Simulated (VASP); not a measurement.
# Settings for CsBr: energy difference of two geometries

CsBr, Pm-3m (no. 221), 2 atoms in the cell. AM05, energy difference of two geometries; PAW potentials Cs_sv, Br (PBE set). VASP 6.6.1.

Wanted: energy difference within 0.5 meV/atom.

What the run is for: energy difference; Accuracy asked: standard; Second geometry: last atom moved by 0.08 A along z, cell strained by -1.0% along z.

The series start from Plane-wave cutoff (eV): 290; k-point mesh: 5 × 5 × 5; Precision mode (PREC): Accurate; Electronic threshold (eV): 1e-6; Aspherical gradient terms in the spheres (LASPH): yes; Electronic algorithm: ALGO=Normal. Each series keeps the choices made before it, and each single choice may use up half of a tolerance. Times cover all steps of a run.

## Plane-wave cutoff (eV)

| Plane-wave cutoff (eV) | Energy difference (meV/atom) | Time (s) |
|---|---|---|
| 180 | 0.65 | 8.1 |
| 220 | 1.87 | 10 |
| 250 | 1.86 | 9.2 |
| 290 | 1.83 | 9.8 |
| 330 | 1.86 | 13 |
| 380 | 1.84 | 14 |
| 460 | 1.84 | 16 |
| 580 (reference) | 1.84 | 20 |

Chosen: 220, the loosest value from which every tighter one stays within half of the tolerance.

## k-point mesh

| k-point mesh | Energy difference (meV/atom) | Time (s) |
|---|---|---|
| 2 × 2 × 2 | 3.52 | 7.7 |
| 3 × 3 × 3 | 2.88 | 7.8 |
| 4 × 4 × 4 | 1.85 | 9.5 |
| 5 × 5 × 5 | 1.87 | 10 |
| 7 × 7 × 7 | 1.95 | 12 |
| 8 × 8 × 8 | 1.91 | 18 |
| 10 × 10 × 10 (reference) | 1.78 | 26 |

Chosen: 4 × 4 × 4.

## Precision mode (PREC)

| Precision mode (PREC) | Energy difference (meV/atom) | Time (s) |
|---|---|---|
| SingleN | 1.66 | 6.7 |
| Normal | 1.95 | 6.6 |
| Single | 2.38 | 8.4 |
| Accurate (reference) | 1.85 | 9.5 |

Chosen: Accurate; the one before it in the list is off by more than half of the tolerance.

## Electronic threshold (eV)

| Electronic threshold (eV) | Energy difference (meV/atom) | Time (s) |
|---|---|---|
| 0.001 | 1.85 | 10 |
| 0.0001 | 1.85 | 8.8 |
| 1e-5 | 1.85 | 12 |
| 1e-6 | 1.85 | 9.5 |
| 1e-7 | 1.85 | 11 |
| 1e-8 (reference) | 1.85 | 11 |

Chosen: 0.001.

## Aspherical gradient terms in the spheres (LASPH)

| Aspherical gradient terms in the spheres (LASPH) | Energy difference (meV/atom) | Time (s) |
|---|---|---|
| yes | 1.85 | 10 |
| no | 1.85 | 5.3 |

Chosen: no, the fastest of those that stay within half of the tolerance.

## Electronic algorithm

| Electronic algorithm | Energy difference (meV/atom) | Time (s) |
|---|---|---|
| ALGO=Normal | 1.85 | 5.3 |
| ALGO=Fast | 1.85 | 4.7 |
| ALGO=VeryFast | 1.85 | 6.6 |
| ALGO=All ISEARCH=1 | 1.85 | 7.2 |
| ALGO=All ISEARCH=0 | 1.85 | 6.2 |
| ALGO=Damped TIME=0.4 | 1.85 | 5.4 |
| ALGO=Damped TIME=0.1 | 1.86 | 6.2 |
| ALGO=Old Fast | 1.85 | 4.7 |

Chosen: ALGO=Normal; no other choice that stays within half of the tolerance saves 30 % of the time.

## All choices together

| Input | Energy difference (meV/atom) | Time (s) |
|---|---|---|
| the program's defaults (naive) | 2.12 | 1.9 |
| chosen settings | 1.85 | 5.3 |
| reference settings throughout | 1.83 | 101 |

The tolerance is met.

## The input

INCAR:
```
  GGA = AM
  ISMEAR = 0
  SIGMA = 0.03
  LWAVE = False
  LCHARG = False
  ISIF = 2
  PREC = Accurate
  LASPH = False
  LREAL = False
  ALGO = Normal
  EDIFF = 0.001
  NELM = 120
  GGA_COMPAT = False
  ENCUT = 220
  EFERMI = MIDGAP
```

KPOINTS:
```
Automatic mesh
0
Gamma
  4 4 4
  0 0 0
```

POSCAR.step1:
```
CsBr
1.0
    4.3256222200      0.0000000000      0.0000000000
    0.0000000000      4.3256222200      0.0000000000
    0.0000000000      0.0000000000      4.3256222200
Cs Br
1 1
Direct
    0.0000000000      0.0000000000      0.0000000000
    0.5000000000      0.5000000000      0.5000000000
```

POSCAR.step2:
```
CsBr
1.0
    4.3256222200      0.0000000000      0.0000000000
    0.0000000000      4.3256222200      0.0000000000
    0.0000000000      0.0000000000      4.2823659978
Cs Br
1 1
Direct
    0.0000000000      0.0000000000      0.0000000000
    0.5000000000      0.5000000000      0.5184944500
```

Commands (each step's output is kept before the next begins):
```
cat potpaw_PBE.64/Cs_sv/POTCAR potpaw_PBE.64/Br/POTCAR > POTCAR
cp POSCAR.step1 POSCAR
mpirun -np 1 vasp_std > vasp.out
cp POSCAR.step2 POSCAR
mpirun -np 1 vasp_std > vasp.out
```

The naive input happens to agree within the tolerance here, in 1.9 s.

The chosen input took VASP 6.6.1 5.3 s on 1 core (Intel Xeon 6975P-C (Granite Rapids)), a shared host.

## An input that fails: too few bands

VASP's message: The number of bands is not sufficient to hold all electrons. I am sorry, but this calculation does not make sense. If you want to calculate only selected states, you need to set either EFERMI or EREF. EREF specifies around which energy states are supposed to be calculated. I found NBANDS = 7, NELECT = ….

Changes against the starting input:
```
- NELM = 120
+ NELM = 82
+ NBANDS = 7
```
